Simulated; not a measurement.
## ZrO2: a prediction, then the measurements

Computed with an electronic-structure code, DFT PBE, scalar-relativistic, plane waves, PAW.

Settings: cutoff 420 eV, Γ-centred mesh 6×6×4 on the computed 6-atom cell, Gaussian smearing of 0.02 eV; no spin polarisation.

Relaxed structure:

```
Zr O
1.0
     3.62103    0.00000    0.00000
     0.00000    3.62103    0.00000
     0.00000    0.00000    5.28280
Zr O
2 4
Direct
  0.00000 0.00000 0.00000
  0.50000 0.50000 0.50000
  0.00000 0.50000 0.19278
  0.00000 0.50000 0.69278
  0.50000 0.00000 0.30722
  0.50000 0.00000 0.80722
```

```json
{
  "Space group": "P4_2/nmc (No. 137)",
  "Volume per atom": "77.9 bohr³",
  "Formation energy from the elements' standard states (uncorrected)": "-3.384 eV/atom",
  "Kohn–Sham band gap": "4.03 eV, indirect from (0.229, 0.234, 0.000) to Γ",
  "Orbital (Löwdin) character of the top 1 eV of the valence band": "O 2p 91 %",
  "Orbital (Löwdin) character of the lowest 1 eV of the conduction band": "Zr 4d 88 %, O 2p 9 %",
  "Electron masses at the edge by direction of the standard setting (m_e; one valley, along these axes only; no spin-orbit coupling)": "x: 0.61; y: 0.61; z: 2.3",
  "Hole masses at the edge by direction of the standard setting (m_e; one valley, along these axes only; no spin-orbit coupling)": "x: 3.4; y: 3.4; z: 0.72",
  "Electronic dielectric constant xx, yy, zz (independent particles)": "5.9, 5.9, 5.2",
  "Bader charge by site (e)": "Zr (2 in the cell) 2.61, O (4 in the cell) -1.30"
}
```

**Against measurements.**

Against the measured lattice constant a of ZrO2, 3.69 Å (2584 K; “Combined computational and experimental investigation of high temperature thermodynamics and structure of cubic ZrO2 and HfO2”, 2018, pmc:6175917), the calculated 3.621 Å is off by -1.9 %. Against the measured lattice constant c of ZrO2, 5.337 Å (2584 K; “Combined computational and experimental investigation of high temperature thermodynamics and structure of cubic ZrO2 and HfO2”, 2018, pmc:6175917), the calculated 5.283 Å is off by -1.0 %. The calculation is for 0 K without zero-point motion.

Another cell of ZrO2 relaxed alike, in Pca2_1, lies 13 meV/atom lower, so this cell isn't the stable form at this level.

It was relaxed from a cell as deposited in COD. Kohn–Sham gaps at this level usually fall short of measured ones. Löwdin shares on free-atom orbitals overweight diffuse shells in the empty bands.

Run times: 4 of the runs behind this (inputs of 6 to 12 atoms) needed 11 to 92 s of wall time each, on one thread of Intel Xeon Platinum 8488C (Sapphire Rapids). Of these: PBE single point (6 atoms), 51 s; PBE cell relaxation (2 runs, 6 to 12 atoms), 11 to 92 s each. Launch command: `dft run input.yaml --threads 1 --pin off --max-ram 2560MiB --backend cpu --events-out ev --progress --plain --runs-dir out`. Each time covers all that its run computed. The hosts were shared, and the program was a development build.
